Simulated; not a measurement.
CsHgBr3: convergence with smearing width

The system is CsHgBr3.

```
Hg Cs Br
1.0
     5.77000    0.00000    0.00000
     0.00000    5.77000    0.00000
     0.00000    0.00000    5.77000
Hg Cs Br
1 1 3
Direct
  0.50000 0.50000 0.50000
  0.00000 0.00000 0.00000
  0.50000 0.50000 0.00000
  0.50000 0.00000 0.50000
  0.00000 0.50000 0.50000
```

| Quantity | Value |
| --- | --- |
| Program | unnamed code |
| Task | convergence study |
| Functional | PBEsol |
| Potentials or basis | JTH PAW |
| Cutoff | 1200 eV (not typed: the program's choice for these potentials) |
| k mesh | 4 × 4 × 4 |
| Occupations | gaussian, width 0.3 eV |
| Spin | no spin polarisation |

These are the settings of the first run; the series varies smearing width, with any setting tied to it.

Hardware: 2 threads of Arm Neoverse V2, with other jobs on the host.

```tsv
smearing width	energy less the tightest run, at zero smearing (meV/atom)	SCF cycles	CPU time (s)	peak memory (GiB)
0.3 eV	-0.46	8	14	1.1
0.2 eV	-0.67	8	14	1.1
0.15 eV	-0.56	8	14	1.1
0.1 eV	-0.37	8	14	1.1
0.05 eV	-0.17	8	14	1.1
0.025 eV	-0.07	8	14	1.1
0.01 eV	-0.02	8	14	1.1
0.005 eV	0.00	8	13	1.1
```

Against the tightest run, the energy stays within 1 meV/atom from 0.3 eV on. Narrower smearing needs a denser k mesh, so at a fixed mesh the narrowest width isn't the most accurate. The tightest run that finished is the yardstick and may itself not be fully converged.

Spin-orbit coupling is left out, which matters for the levels of Cs, Hg.
